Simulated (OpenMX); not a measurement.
# NdSb (Fm-3m) in OpenMX: equation of state, part 2 of 2

OpenMX 3.8.5. Earlier steps stand in the parts before.

### 3 Single point, PBE, collinear spin, ferromagnetic start, 32.46 Å³/atom (volume scaled by 1.02)

NdSb.dat

```
System.CurrrentDirectory             ./
System.Name                          NdSb
DATA.PATH                            ./DFT_DATA13
level.of.stdout                      1
level.of.fileout                     0
Species.Number                       2
<Definition.of.Atomic.Species
  Nd  Nd8.0-s3p2d2f1         Nd_PBE13
  Sb  Sb7.0-s3p2d2           Sb_PBE13
Definition.of.Atomic.Species>

Atoms.Number                         2
Atoms.SpeciesAndCoordinates.Unit     FRAC
<Atoms.SpeciesAndCoordinates
    1  Nd    0.0000000000    0.0000000000    0.0000000000   8.500  5.500
    2  Sb    0.5000000000    0.5000000000    0.5000000000   7.500  7.500
Atoms.SpeciesAndCoordinates>

Atoms.UnitVectors.Unit               Ang
<Atoms.UnitVectors
     0.0000000000    3.1899873666    3.1899873666
     3.1899873666    0.0000000000    3.1899873666
     3.1899873666    3.1899873666    0.0000000000
Atoms.UnitVectors>

scf.XcType                           GGA-PBE
scf.SpinPolarization                 on
scf.ElectronicTemperature            580.226
scf.maxIter                          160
scf.EigenvalueSolver                 band
scf.Kgrid                            7 7 7
scf.Mixing.Type                      rmm-diisk
scf.Init.Mixing.Weight               0.01
scf.Min.Mixing.Weight                0.001
scf.Max.Mixing.Weight                0.2
scf.Mixing.History                   40
scf.Mixing.StartPulay                15
scf.criterion                        1.0e-8
MD.Type                              nomd
scf.Ngrid                            49 49 49
scf.energycutoff                     500.0
```

Potentials or basis: OpenMX 2013 PBE set, Nd8.0-s3p2d2f1, Sb7.0-s3p2d2, fixed grid of 49 × 49 × 49 points.

Run with:

```
> openmx NdSb.dat -nt 1 > NdSb.std
```

It converged, with:

- Free energy: -4440.5502 eV
- Band gap on the k mesh: none (metal or under the smearing width)
- Net moment: 3.20 μB per cell
- Site moments: Nd +3.32; Sb -0.12 μB
- Mulliken charges: Nd +0.18; Sb -0.18 e

Caveat: the basis has few d functions beyond the semicore shells, which can make volumes several per cent too large; Mulliken charges move with the basis; the magnetic or orbital state may not be the lowest; spin-orbit coupling is left out, which moves the levels of the heavy elements; the basis of atomic orbitals isn't converged, which shifts pressures, moduli and gaps; without U or exact exchange the f levels are misplaced, which can close gaps and shift moments and volumes.

### 4 Single point, PBE, collinear spin, ferromagnetic start, 30.55 Å³/atom (volume scaled by 0.96)

Edit NdSb.dat of step 3 so:

```diff
@@ -20,5 +20,5 @@
 <Atoms.UnitVectors
-     0.0000000000    3.1899873666    3.1899873666
-     3.1899873666    0.0000000000    3.1899873666
-     3.1899873666    3.1899873666    0.0000000000
+     0.0000000000    3.1261704254    3.1261704254
+     3.1261704254    0.0000000000    3.1261704254
+     3.1261704254    3.1261704254    0.0000000000
 Atoms.UnitVectors>
```

Run with:

```
> openmx NdSb.dat -nt 1 > NdSb.std
```

It converged, with:

```
Free energy            : -4440.4597 eV
Band gap on the k mesh : none (metal or under the smearing width)
Net moment             : 3.18 μB per cell
Site moments           : Nd +3.29; Sb -0.11 μB
Mulliken charges       : Nd +0.24; Sb -0.24 e
```

Caveat: the basis has few d functions beyond the semicore shells, which can make volumes several per cent too large; Mulliken charges move with the basis; the magnetic or orbital state may not be the lowest; spin-orbit coupling is left out, which moves the levels of the heavy elements; the basis of atomic orbitals isn't converged, which shifts pressures, moduli and gaps; without U or exact exchange the f levels are misplaced, which can close gaps and shift moments and volumes.

### 5 Single point, PBE, collinear spin, ferromagnetic start, 33.10 Å³/atom (volume scaled by 1.04)

Edit NdSb.dat of step 4 so:

```diff
@@ -20,5 +20,5 @@
 <Atoms.UnitVectors
-     0.0000000000    3.1261704254    3.1261704254
-     3.1261704254    0.0000000000    3.1261704254
-     3.1261704254    3.1261704254    0.0000000000
+     0.0000000000    3.2107021507    3.2107021507
+     3.2107021507    0.0000000000    3.2107021507
+     3.2107021507    3.2107021507    0.0000000000
 Atoms.UnitVectors>
```

Run with:

```
> openmx NdSb.dat -nt 1 > NdSb.std
```

It converged, with:

* Free energy: -4440.5619 eV
* Band gap on the k mesh: none (metal or under the smearing width)
* Net moment: 3.21 μB per cell
* Site moments: Nd +3.34; Sb -0.13 μB
* Mulliken charges: Nd +0.16; Sb -0.16 e

Caveat: the basis has few d functions beyond the semicore shells, which can make volumes several per cent too large; Mulliken charges move with the basis; the magnetic or orbital state may not be the lowest; spin-orbit coupling is left out, which moves the levels of the heavy elements; the basis of atomic orbitals isn't converged, which shifts pressures, moduli and gaps; without U or exact exchange the f levels are misplaced, which can close gaps and shift moments and volumes.

### 6 Single point, PBE, collinear spin, ferromagnetic start, 29.92 Å³/atom (volume scaled by 0.94)

Edit NdSb.dat of step 5 so:

```diff
@@ -20,5 +20,5 @@
 <Atoms.UnitVectors
-     0.0000000000    3.2107021507    3.2107021507
-     3.2107021507    0.0000000000    3.2107021507
-     3.2107021507    3.2107021507    0.0000000000
+     0.0000000000    3.1043083785    3.1043083785
+     3.1043083785    0.0000000000    3.1043083785
+     3.1043083785    3.1043083785    0.0000000000
 Atoms.UnitVectors>
```

Potentials or basis: OpenMX 2013 PBE set, Nd8.0-s3p2d2f1, Sb7.0-s3p2d2, fixed grid of 49 × 49 × 49 points.

Run with:

```
> openmx NdSb.dat -nt 1 > NdSb.std
```

NdSb.out:

```text
Required cutoff energy (Ryd) for 3D-grids = 516.4470
      Used cutoff energy (Ryd) for 3D-grids = 516.4470, 516.4470, 516.4470
  Num. of grids of a-, b-, and c-axes = 49, 49, 49

  Num.Grid1.    49
  Num.Grid2.    49
  Num.Grid3.    49

  Cell_Volume =    403.757938340736 (Bohr^3)
  GridVol     =      0.003431885850 (Bohr^3)
  Cell vectors (bohr) of the grid cell (gtv)
    gtv_a =  0.000000000000,  0.119720249376,  0.119720249376
    gtv_b =  0.119720249376,  0.000000000000,  0.119720249376
    gtv_c =  0.119720249376,  0.119720249376,  0.000000000000
    |gtv_a| =  0.169310000358
    |gtv_b| =  0.169310000358
    |gtv_c| =  0.169310000358

[... 271 lines left out ...]
  px          1    0.003509084  0.000883425   0.004392508   0.002625659
  py          1    0.003509122  0.000883469   0.004392591   0.002625653
  pz          1    0.003509114  0.000883487   0.004392601   0.002625627
   sum over m      0.010527320  0.002650381   0.013177701   0.007876940
   sum over m+mul  1.490847440  1.617696502   3.108543942  -0.126849061
  d3z^2-r^2   0    1.000163445  1.000389007   2.000552452  -0.000225563
  dx^2-y^2    0    1.000163443  1.000389005   2.000552447  -0.000225562
  dxy         0    1.000305156  1.000451314   2.000756469  -0.000146158
  dxz         0    1.000305155  1.000451314   2.000756469  -0.000146158
  dyz         0    1.000305157  1.000451316   2.000756473  -0.000146159
   sum over m      5.001242355  5.002131955  10.003374311  -0.000889600
  d3z^2-r^2   1    0.037714576  0.030790576   0.068505151   0.006924000
  dx^2-y^2    1    0.037714808  0.030790808   0.068505616   0.006924000
  dxy         1    0.032331066  0.024760925   0.057091990   0.007570141
  dxz         1    0.032331060  0.024760964   0.057092024   0.007570096
  dyz         1    0.032331280  0.024761091   0.057092370   0.007570189
   sum over m      0.172422789  0.135864362   0.308287152   0.036558427
   sum over m+mul  5.173665145  5.137996318  10.311661462   0.035668827

***********************************************************
       xyz-coordinates (Ang) and forces (Hartree/Bohr)
***********************************************************

<coordinates.forces
  2
    1    Nd     0.00000   0.00000   0.00000   0.000000000046  0.000000000035 -0.000000000009
    2    Sb     3.10431   3.10431   3.10431  -0.000000000036 -0.000000000058  0.000000000015
coordinates.forces>

***********************************************************
       Fractional coordinates of the final structure
***********************************************************

     1     Nd     0.00000000000000   0.00000000000000   0.00000000000000
     2     Sb     0.50000000000000   0.50000000000000   0.50000000000000
```

What came out:

| Quantity | Value |
| --- | --- |
| Free energy | -4440.4084 eV |
| Band gap on the k mesh | none (metal or under the smearing width) |
| Net moment | 3.17 μB per cell |
| Site moments | Nd +3.28; Sb -0.10 μB |
| Mulliken charges | Nd +0.27; Sb -0.27 e |

Caveat: the basis has few d functions beyond the semicore shells, which can make volumes several per cent too large; Mulliken charges move with the basis; the magnetic or orbital state may not be the lowest; spin-orbit coupling is left out, which moves the levels of the heavy elements; the basis of atomic orbitals isn't converged, which shifts pressures, moduli and gaps; without U or exact exchange the f levels are misplaced, which can close gaps and shift moments and volumes.

### 7 Single point, PBE, collinear spin, ferromagnetic start, 33.73 Å³/atom (volume scaled by 1.06)

Edit NdSb.dat of step 6 so:

```diff
@@ -20,5 +20,5 @@
 <Atoms.UnitVectors
-     0.0000000000    3.1043083785    3.1043083785
-     3.1043083785    0.0000000000    3.1043083785
-     3.1043083785    3.1043083785    0.0000000000
+     0.0000000000    3.2311530343    3.2311530343
+     3.2311530343    0.0000000000    3.2311530343
+     3.2311530343    3.2311530343    0.0000000000
 Atoms.UnitVectors>
```

Run with:

```
> openmx NdSb.dat -nt 1 > NdSb.std
```

It converged, with:

```yaml
Free_energy: -4440.5658 eV
Band_gap_on_the_k_mesh: none (metal or under the smearing width)
Net_moment: 3.22 μB per cell
Site_moments: Nd +3.35; Sb -0.13 μB
Mulliken_charges: Nd +0.14; Sb -0.14 e
```

Caveat: the basis has few d functions beyond the semicore shells, which can make volumes several per cent too large; Mulliken charges move with the basis; the magnetic or orbital state may not be the lowest; spin-orbit coupling is left out, which moves the levels of the heavy elements; the basis of atomic orbitals isn't converged, which shifts pressures, moduli and gaps; without U or exact exchange the f levels are misplaced, which can close gaps and shift moments and volumes.

### 8 Equation of state, PBE, collinear spin, ferromagnetic start

No new run: the results of the series are fitted here.

Results (log left out):

```
Equilibrium volume : 33.74 Å³/atom (rough: see the caveat)
Bulk modulus       : 49 GPa (rough)
```

Energy against volume, from the lowest point:
| volume (Å³/atom) | energy (meV/atom) |
| --- | --- |
| 29.915 | 78.73 |
| 30.552 | 53.05 |
| 31.188 | 33.10 |
| 31.825 | 18.05 |
| 32.461 | 7.82 |
| 33.098 | 1.95 |
| 33.734 | 0.00 |

Caveat: the basis has few d functions beyond the semicore shells, which can make volumes several per cent too large; the magnetic or orbital state may not be the lowest; the minimum lies near or beyond the end of the volumes run; volumes in these bases differ from converged ones by about 1 %, for some elements by several; spin-orbit coupling is left out, which moves the levels of the heavy elements; the basis of atomic orbitals isn't converged, which shifts pressures, moduli and gaps; without U or exact exchange the f levels are misplaced, which can close gaps and shift moments and volumes. The state reached can hang on the start; a lower one may exist.
